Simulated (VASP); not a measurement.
ScS:

```
Sc S
1.0
     0.00000    2.58300    2.58300
     2.58300    0.00000    2.58300
     2.58300    2.58300    0.00000
Sc S
1 1
Cartesian
  2.5830 2.5830 2.5830
  0.0000 0.0000 0.0000
```

```yaml
Program: VASP 6.6.1
Task: relaxation of cell and atoms
Functional: optPBE-vdW
Potentials_or_basis: VASP PAW PBE potentials, release 64 (Sc_sv, S)
Cutoff: 600 eV
k_mesh: 9 × 9 × 9
Occupations: fermi-dirac, width 0.05 eV
Spin: no spin polarisation
```

At the start: pressure 4.6 GPa; volume 17.23 Å³/atom.

**Question.** Where does the relaxation end?

**Answer.** Over 3 steps the energy falls by 10.4 meV/atom and the volume is 17.99 Å³/atom (+4.4 %); space group Fm-3m (No. 225, to 0.05 Å).

Step by step:
```csv
step,energy change (eV),largest force (eV/Å),pressure (GPa),volume (Å³)
1,0.0000,0.0000,4.59,34.47
2,-0.0123,0.0000,-2.59,36.99
3,-0.0208,0.0000,-0.01,35.97
```

Final structure:
```yaml
crystal:
  lattice:
    - [0.00000, 2.62011, 2.62011]
    - [2.62011, 0.00000, 2.62011]
    - [2.62011, 2.62011, 0.00000]
  atoms:
    - { symbol: Sc, position: [0.50000, 0.50000, 0.50000] }
    - { symbol: S, position: [0.00000, 0.00000, 0.00000] }
```

Caveat: the PAW data sets were made with another functional, which shifts forces and pressure a little.

Time and hardware: the optPBE-vdW cell relaxation behind this (2 atoms in its input) took 1.9 min (wall time) on one MPI rank of Intel Xeon Platinum 8559C (Emerald Rapids). Launch command: `mpirun -np 1 vasp_std > vasp.out`. The host was shared with other jobs, which can slow a run.
